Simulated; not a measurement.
Task: a check of forces and pressure against finite differences of ZrO2 (distorted cell), with the program, Python API. Give the script and its output. Settings (first run): PBE, PAW, cutoff 540 eV, 4×4×4 k-points, fixed occupations.

```yaml
crystal:
  lattice:
    - [0.02789, 2.50648, 2.47896]
    - [2.53299, 0.00507, 2.50178]
    - [2.57504, 2.57136, -0.03699]
  atoms:
    - { symbol: Zr, position: [0.98178, 0.03794, 0.98643] }
    - { symbol: O, position: [0.21537, 0.28459, 0.23057] }
    - { symbol: O, position: [0.75897, 0.77261, 0.72393] }
```

`fdcheck_zro2.py`
```python
"""Do the forces of ZrO2 match the slope of the free energy with displaced atoms."""

import warnings

import dft as az
import numpy as np

vectors0 = np.array([
    [0.02789, 2.50648, 2.47896],
    [2.53299, 0.00507, 2.50178],
    [2.57504, 2.57136, -0.03699],
])
sites = [
    ("Zr", [0.98178, 0.03794, 0.98643]),
    ("O", [0.21537, 0.28459, 0.23057]),
    ("O", [0.75897, 0.77261, 0.72393]),
]


def build(cell):
    crystal = az.Crystal(lattice=az.Lattice.of(cell))
    for symbol, position in sites:
        crystal = crystal.atom(symbol, position)
    return crystal


def main() -> None:
    warnings.simplefilter("ignore", az.DeckWarning)

    def solve(crystal):
        return (
            crystal.calculation()
            .functional("pbe")
            .occupations("Fixed")
            .basis(540, xc_grid=2)
            .kpoints(4, 4, 4)
            .scf(tolerance=1e-09)
            .forces()
            .stress()
            .run(threads=1)
        ).report


    centre = solve(build(vectors0))
    start = build(vectors0)
    # move one atom both ways along a Cartesian axis
    print(f"force on atom 2 along z: analytic {centre['forces_ev_ang'][2][2]:.4f} eV/A")
    for h in (0.004, 0.016):
        shift = np.eye(3)[2] * h @ np.linalg.inv(vectors0)
        plus, minus = (solve(start.move(2, to=np.array(sites[2][1]) + sign * shift))["lagrangian_ev"] for sign in (1, -1))
        print(f"  step {h} A: numerical {-(plus - minus) / (2 * h):.4f} eV/A")
    # P = -dF/dV; the difference feels the change of the plane-wave count with the cell
    volume = abs(np.linalg.det(vectors0))
    larger, smaller = (solve(build(vectors0 * (1 + sign * 0.005) ** (1 / 3)))["lagrangian_ev"] for sign in (1, -1))
    numerical = -(larger - smaller) / (0.01 * volume) * 160.21766
    print(f"pressure: analytic {np.trace(centre['stress_gpa']) / 3:.3f}, numerical {numerical:.3f} GPa")


if __name__ == "__main__":
    main()
```

Output of `python fdcheck_zro2.py`:
```text
force on atom 2 along z: analytic -0.4963 eV/A
  step 0.004 A: numerical -0.4963 eV/A
  step 0.016 A: numerical -0.4964 eV/A
pressure: analytic 9.799, numerical 9.805 GPa
```

What to keep in mind:
- The run is spin-unpolarised.
- Energy and stress may still move on a finer k-point mesh.
- The program warned that this SCF threshold is loose for forces or stresses.
- Of the deposited cell: the entry's cell lengths or inner coordinates differ somewhat from later room-temperature determinations.
- This is a high-temperature or high-pressure form, not the ambient phase.
- Pressure is positive in compression.
- The cell is a database structure, distorted on purpose.
- The central difference errs as the square of the step, so the shorter step is the fairer test; what remains comes from the finite grid and the SCF threshold.
- The script silences the warnings on its input, which a real study should read.
- Run time: 14 s on 1 thread of Arm Neoverse V2, with other jobs on the host, peak memory 0.39 GiB.

(Lines on the test bed's own set-up are left out of the output.)
